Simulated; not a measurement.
Crystal: AlAs.

```
As Al
1.0
     0.00000    2.83040    2.83040
     2.83040    0.00000    2.83040
     2.83040    2.83040    0.00000
As Al
1 1
Cartesian
  4.2456 4.2456 4.2456
  0.0000 0.0000 0.0000
```

Base run:

```yaml
Program: an electronic-structure code
Functional: PBE
Potentials_or_basis: PseudoDojo stringent (PBE files)
Cutoff: 1415 eV
Density_cutoff: 5660 eV
k_mesh: 8 × 8 × 8
Occupations: fermi-dirac, width 0.05 eV
Spin: no spin polarisation
```

Its results: band gap on the k mesh 1.44 eV, indirect (least direct gap 2.05 eV); pressure 2.6 GPa.

Q: The run is repeated on the same cell with these changes: potentials or basis from PseudoDojo stringent (PBE files) to built-in PAW; cutoff from 1415 eV to 420 eV (not typed: the program's choice for these potentials); k mesh from 8 × 8 × 8 to 5 × 5 × 5; valence electrons from 26 to 18. What comes out?

A: Band gap on the k mesh 1.65 eV, indirect (least direct gap 2.05 eV); pressure 2.7 GPa.

Caveats: odd divisions of the mesh miss points on the zone boundary, where band edges often lie, so the gap on the mesh can be too wide (some runs).

Wall-clock times with 2 atoms in the input: PBE single point, 0.43 s; PBE band structure, 17 s. They ran on 2 threads of Arm Neoverse V2. Each time covers all that its run computed. The hosts were shared, and the program was a development build.
